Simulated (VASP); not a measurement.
# Sn in VASP: relaxing the cell with several functionals

Cell and atoms of Sn built on the diamond prototype are relaxed with r2SCAN, PBEsol and LDA. The results are then set beside those of the unnamed code from the same starts.

The runs shown are made with VASP 6.6.1. PAW datasets, plane waves, zero pressure. Computed at 0 K without zero-point motion; spin polarisation is off.

**Experimental background.**

Gray tin (α-Sn): measured properties of the diamond-structure phase

In gray tin each atom is bound covalently to four tetrahedral neighbours in the diamond structure (Fd-3m), and reference works give a cubic lattice constant of 6.4892 Å at room temperature [4] and a density of 5.75 g/cm³ [7]. This open structure is the stable one only below the transition to metallic white tin at 286.2 K, so gray tin at room temperature is metastable.

The two phases lie close in energy. Forming gray tin from white tin at the transition has a compiled enthalpy of −2.25 kJ/mol [2]. That figure includes the thermal and zero-point energies of both phases, whose difference is not negligible beside so small a quantity, and it should not be equated with a static energy difference.

The lattice vibrations were measured on a bulk crystal at 90 K by inelastic neutron scattering, and the frequencies are quoted here from a compilation. The optical mode at Γ lies at 6.00 ± 0.06 THz [1]. At X the modes are TA 1.25 ± 0.06, LA/LO 4.67 ± 0.06 and TO 5.51 ± 0.08 THz; at L they are TA 1.00 ± 0.04, LA 4.15 ± 0.04, LO 4.89 ± 0.08 and TO 5.74 ± 0.12 THz [1]. The compiled molar heat capacity at constant pressure is 19.09 J/(mol K) at 100 K [1] and 25.656 J/(mol K) at the transition [2]. A compiled standard entropy of 44.8 J/(mol K) [8] is slightly above the usual value, near 44.

The bonding leaves no gap between filled and empty states: the compiled band gap at 300 K is 0.0 eV [6], as expected of a zero-gap semimetal. The light electron at Γ8 has a density-of-states mass of 0.0236 ± 0.0002 m₀ at 1.3 K [10]. Interband magnetoreflection gives hole masses of 0.195 m₀ at Γ8 and 0.058 m₀ at Γ7 [10]. Infrared reflectance at room temperature gives a high-frequency dielectric constant of 24 [9].

At higher energies, reflectance shows a valence-band splitting of 0.47 eV in the E1 peak [14]. The same compilation places the X4 to X1 transition at 3.5 eV at room temperature [14], but this is an old assignment of the E2 peak, and the number is safer as a peak position than as a level separation at X.

One value comes from a strained film. For 20 nm of α-Sn grown by molecular-beam epitaxy on InSb(100), under about 0.22 % in-plane compression, conversion electron Mössbauer spectroscopy at room temperature gives a ¹¹⁹Sn isomer shift of 2.13 ± 0.01 mm/s relative to SnO₂ [5]. The α-Sn peak dominates the spectra, with a small SnO₂ peak beside it [5].

Some values filed under gray tin belong to white tin and are no test of the diamond structure. Among them are the superconducting critical temperature of 3.722 ± 0.001 K [13], the resistivity of 11.4 × 10⁻⁶ Ω cm at 20 °C [11] and the sublimation enthalpy of 301.2 ± 1.7 kJ/mol at 298.15 K [3]. A linear expansion coefficient of 21.2 × 10⁻⁶ /K at room temperature [12] probably belongs there too, since gray tin expands far less.

Sources

[1] a printed reference work, on heat capacities and phonon frequencies of group IV semiconductors
[2] a printed reference work, on thermodynamic properties of polymorphic elements and minerals
[3] a printed reference work, on standard thermochemical values of elements and compounds
[4] a printed reference work, on crystal structure and properties of common semiconductors
[5] "Structural and electronic properties of the pure and stable elemental 3D topological Dirac semimetal $\alpha$-Sn" (2019, arXiv:1912.01470)
[6] a printed reference work, on band gaps and properties of common semiconductors
[7] a printed reference work, on properties of elemental and III-V semiconductors
[8] a printed reference work, on standard thermodynamic properties of inorganic and organic substances
[9] a printed reference work, on dielectric, optical and structural data of semiconductors
[10] a printed reference work, on effective masses and transport in group IV semiconductors
[11] a printed reference work, on electrical resistivities of metals, alloys and insulators
[12] a printed reference work, on dielectric and thermal expansion data for electronic materials
[13] a printed reference work, on critical temperatures and properties of superconducting elements
[14] a printed reference work, on interband reflectance and modulation spectroscopy of semiconductors

Compared below:

From a printed reference work, textbook, for a bulk crystal of Sn at 300 K: lattice constant a 6.4892 Å.

The runs below are set against these values where they give the same quantity.

### 1 The structure to begin with

The cell comes from an earlier relaxation with PBE in another program.

Space group Fd-3m (No. 227), cubic; a = 6.658 Å in the conventional setting, 36.90 Å³ an atom. Around Sn lie 4 Sn at 2.88 Å.

Structure file:

```
CELL_PARAMETERS angstrom
0.00000 3.32913 3.32913
3.32913 0.00000 3.32913
3.32913 3.32913 0.00000
ATOMIC_POSITIONS crystal
Sn 0.00000 0.00000 0.00000
Sn 0.25000 0.25000 0.25000
```

### 2 r2SCAN: cell and atoms

Input file INCAR:

```
ENCUT = 600.000000
SIGMA = 0.020000
EDIFF = 1.00e-07
EDIFFG = -5.00e-03
ALGO = Normal
METAGGA = R2SCAN
PREC = Accurate
IBRION = 2
ISIF = 3
ISMEAR = -1
NBANDS = 21
NELM = 120
NSW = 40
LASPH = .TRUE.
LCHARG = .FALSE.
LWAVE = .FALSE.
LREAL = .FALSE.
```

Input file KPOINTS:

```
KPOINTS created by Atomic Simulation Environment
0
Gamma
6 6 6
0 0 0
```

Input file POSCAR:

```
Sn
 1.0000000000000000
     0.0000000000000000    3.3291267655712278    3.3291267655712278
     3.3291267655712278    0.0000000000000000    3.3291267655712278
     3.3291267655712278    3.3291267655712278   -0.0000000000000000
 Sn
   2
Cartesian
 -0.0000000000000000 -0.0000000000000000 -0.0000000000000000
  1.6645633827856139  1.6645633827856139  1.6645633827856139
```

The run uses the recommended PBE PAW datasets (28 valence electrons a neutral cell).

OSZICAR:

```text
N       E                     dE             d eps       ncg     rms          rms(c)
DAV:   1     0.200202445285E+03    0.20020E+03   -0.15857E+04   697   0.207E+03
DAV:   2    -0.242626342488E+02   -0.22447E+03   -0.21920E+03   672   0.496E+02
DAV:   3    -0.526387602187E+02   -0.28376E+02   -0.28154E+02   777   0.153E+02
DAV:   4    -0.536422356945E+02   -0.10035E+01   -0.10031E+01   757   0.315E+01
DAV:   5    -0.536851000601E+02   -0.42864E-01   -0.42864E-01  1033   0.610E+00    0.443E+00
DAV:   6    -0.494489816274E+02    0.42361E+01   -0.10939E+00   722   0.165E+01    0.221E+00
DAV:   7    -0.494477663700E+02    0.12153E-02   -0.47287E-02   835   0.198E+00    0.973E-01
DAV:   8    -0.494511825809E+02   -0.34162E-02   -0.16950E-02   860   0.770E-01    0.958E-02
DAV:   9    -0.494512553199E+02   -0.72739E-04   -0.34777E-03   883   0.884E-01    0.426E-02
DAV:  10    -0.494512909651E+02   -0.35645E-04   -0.13287E-04   849   0.104E-01    0.173E-02
DAV:  11    -0.494512885068E+02    0.24582E-05   -0.11197E-04   925   0.138E-01    0.150E-02
DAV:  12    -0.494512881853E+02    0.32157E-06   -0.31266E-06   850   0.159E-02    0.757E-03
DAV:  13    -0.494512854594E+02    0.27259E-05   -0.38842E-06   920   0.284E-02    0.737E-04
DAV:  14    -0.494512853895E+02    0.69879E-07   -0.89528E-08   508   0.331E-03
   1 F= -.49451285E+02 E0= -.49450921E+02  d E =-.494513E+02
       N       E                     dE             d eps       ncg     rms          rms(c)
DAV:   1    -0.502478187647E+02   -0.79653E+00   -0.15362E+01   797   0.581E+01    0.482E+00
DAV:   2    -0.496175746191E+02    0.63024E+00   -0.10401E+00   869   0.164E+01    0.215E+00
DAV:   3    -0.494714927054E+02    0.14608E+00   -0.38221E-01   895   0.941E+00    0.369E-01
DAV:   4    -0.494649920912E+02    0.65006E-02   -0.15801E-02   717   0.132E+00    0.722E-02
DAV:   5    -0.494647357003E+02    0.25639E-03   -0.89708E-04   960   0.235E-01    0.550E-02
DAV:   6    -0.494647450461E+02   -0.93458E-05   -0.14409E-04   715   0.925E-02    0.435E-02
DAV:   7    -0.494647256426E+02    0.19404E-04   -0.28433E-05   804   0.325E-02    0.584E-03
DAV:   8    -0.494647285417E+02   -0.28991E-05   -0.21821E-06   734   0.856E-03    0.248E-03
DAV:   9    -0.494647264699E+02    0.20718E-05   -0.44162E-07   712   0.446E-03    0.992E-04
DAV:  10    -0.494647263876E+02    0.82292E-07   -0.27727E-08   396   0.236E-03
   2 F= -.49464726E+02 E0= -.49464491E+02  d E =-.134410E-01
       N       E                     dE             d eps       ncg     rms          rms(c)
DAV:   1    -0.495002200115E+02   -0.35494E-01   -0.72663E-01   802   0.136E+01    0.997E-01
DAV:   2    -0.494730549083E+02    0.27165E-01   -0.42737E-02   877   0.329E+00    0.458E-01
DAV:   3    -0.494662310809E+02    0.68238E-02   -0.19141E-02   905   0.209E+00    0.757E-02
DAV:   4    -0.494659034660E+02    0.32761E-03   -0.84278E-04   760   0.336E-01    0.177E-02
DAV:   5    -0.494658716661E+02    0.31800E-04   -0.48192E-05  1003   0.709E-02    0.115E-02
DAV:   6    -0.494658679500E+02    0.37161E-05   -0.76370E-06   722   0.270E-02    0.111E-02
DAV:   7    -0.494658620307E+02    0.59193E-05   -0.12600E-06   624   0.629E-03    0.145E-03
DAV:   8    -0.494658615282E+02    0.50242E-06   -0.13374E-07   617   0.349E-03    0.845E-04
DAV:   9    -0.494658620844E+02   -0.55611E-06   -0.75786E-08   376   0.315E-03    0.251E-04
DAV:  10    -0.494658620744E+02    0.99890E-08   -0.76887E-09   381   0.122E-03
   3 F= -.49465862E+02 E0= -.49465574E+02  d E =-.145767E-01
```

OUTCAR, selected sections:

```text
k-points           NKPTS =     16   k-points in BZ     NKDIM =     16   number of bands    NBANDS=     21

   NELECT =      28.0000    total number of electrons

   dimension x,y,z NGX =    40 NGY =   40 NGZ =   40
   dimension x,y,z NGXF=    80 NGYF=   80 NGZF=   80

  energy-cutoff  :      600.00
  volume of cell :       70.88
      direct lattice vectors                 reciprocal lattice vectors
     0.000000000  3.284680698  3.284680698    -0.152221797  0.152221797  0.152221797
     3.284680698  0.000000000  3.284680698     0.152221797 -0.152221797  0.152221797
     3.284680698  3.284680698 -0.000000000     0.152221797  0.152221797 -0.152221797

 k-points in reciprocal lattice and weights: KPOINTS created by Atomic Simulation Env
   0.00000000  0.00000000  0.00000000       0.005
   0.16666667  0.00000000  0.00000000       0.037
   0.33333333  0.00000000  0.00000000       0.037
   0.50000000  0.00000000  0.00000000       0.019
   0.16666667  0.16666667  0.00000000       0.028
   0.33333333  0.16666667  0.00000000       0.111
   0.50000000  0.16666667  0.00000000       0.111
  -0.33333333  0.16666667  0.00000000       0.111
[... 8 more k-points ...]

 E-fermi :   5.2116

 k-point     1 :       0.0000    0.0000    0.0000
  band No.  band energies     occupation
      1     -17.1291      2.00000
      2     -17.1291      2.00000
      3     -17.1291      2.00000
      4     -17.0677      2.00000
      5     -17.0677      2.00000
      6     -16.7736      2.00000
      7     -16.7736      2.00000
      8     -16.7736      2.00000
      9     -16.7586      2.00000
     10     -16.7586      2.00000
     11      -5.6802      2.00000
     12       4.5755      2.00000
     13       5.2062      1.13430
     14       5.2062      1.13429
     15       5.2062      1.13403
     16       7.4180      0.00000
     17       7.4180      0.00000
     18       7.4180      0.00000
     19      10.5601      0.00000
     20      13.3741      0.00000
     21      13.3741      0.00000

 k-point     2 :       0.1667    0.0000    0.0000
  band No.  band energies     occupation
      1     -17.1445      2.00000
      2     -17.1445      2.00000
      3     -17.1230      2.00000
      4     -17.0450      2.00000
      5     -17.0450      2.00000
      6     -16.7990      2.00000
      7     -16.7990      2.00000
      8     -16.7812      2.00000
      9     -16.7375      2.00000
     10     -16.7375      2.00000
     11      -5.4091      2.00000
     12       2.3021      2.00000
     13       4.7633      2.00000
     14       4.7633      2.00000
     15       5.8009      0.00000
     16       7.9910      0.00000
     17       7.9910      0.00000
     18       8.6569      0.00000
     19      11.6503      0.00000
     20      12.3856      0.00000
     21      12.3856      0.00000

 k-point     3 :       0.3333    0.0000    0.0000
  band No.  band energies     occupation
      1     -17.1599      2.00000
      2     -17.1599      2.00000
      3     -17.1101      2.00000
      4     -17.0177      2.00000
      5     -17.0177      2.00000
      6     -16.8201      2.00000
      7     -16.8201      2.00000
      8     -16.7970      2.00000
      9     -16.7226      2.00000
     10     -16.7226      2.00000
     11      -4.6661      2.00000
     12      -0.0580      2.00000
     13       4.2010      2.00000
     14       4.2010      2.00000
     15       5.4311      0.00003
     16       8.5147      0.00000
     17       8.5147      0.00000
     18      11.0360      0.00000
     19      11.6984      0.00000
     20      12.8073      0.00000
     21      12.8073      0.00000

[... the tables of k-points 4 to 16 left out ...]

  Total        0.0033071      0.0033071      0.0033071      0.0000000     -0.0000000      0.0000000
  in kB        0.0747572      0.0747572      0.0747572      0.0000000     -0.0000000      0.0000000
  external PRESSURE =       0.0747572 kB  Pullay stress =       0.0000000 kB

 POSITION                                       TOTAL-FORCE (eV/Angst)
 -----------------------------------------------------------------------------------
      0.00000      0.00000      0.00000        -0.000000     -0.000000     -0.000000
      1.64234      1.64234      1.64234         0.000000      0.000000      0.000000
 -----------------------------------------------------------------------------------
    total drift:                               -0.000000     -0.000000      0.000000

  FREE ENERGIE OF THE ION-ELECTRON SYSTEM (eV)
  ---------------------------------------------------
  free  energy   TOTEN  =       -49.4658620744 eV

  energy  without entropy=      -49.4652850603  energy(sigma->0) =      -49.46557357
```

CONTCAR

```
Sn
   1.00000000000000
     0.0000000000000000    3.2846806981050882    3.2846806981050882
     3.2846806981050882    0.0000000000000000    3.2846806981050882
     3.2846806981050882    3.2846806981050882   -0.0000000000000000
  Sn
     2
Direct
     0.0000000000000000    0.0000000000000000    0.0000000000000000
     0.2500000000000000    0.2500000000000000    0.2500000000000000

  0.00000000E+00  0.00000000E+00  0.00000000E+00
  0.00000000E+00  0.00000000E+00  0.00000000E+00
```

```
                       before   after   change
                a (Å)   6.658   6.569  -1.34 %
     volume (Å³/atom)  36.897  35.439  -3.95 %
shortest distance (Å)   2.883   2.845  -1.34 %
          space group   Fd-3m   Fd-3m     same
```

[end of part 1 of 3]
